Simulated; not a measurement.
**Run times of several calculations on Al₁₂W**

Cell: 13 atoms, space group Im-3, a = 6.522 Å, b = 6.522 Å, c = 6.522 Å, α = 109.47°, β = 109.47°, γ = 109.47°.

All runs are DFT with the program on 1 thread of Arm Neoverse V1 (aarch64; 8 cores open to the job, memory cap 2.5 GiB, no GPU), a shared host.

(1) Rank the runs by wall time, shortest first.
A. single point, PBE with spin–orbit coupling, 420 eV, 6×6×6 k-points, smearing 0.05 eV
B. single point, PBE, 420 eV, 6×6×6 k-points, smearing 0.05 eV
C. single point, r2SCAN, 500 eV, 6×6×6 k-points, smearing 0.05 eV

## Answers

(1) B (13 s, 0.53 GiB), C (26 s, 0.98 GiB), A (98 s, 1 GiB).
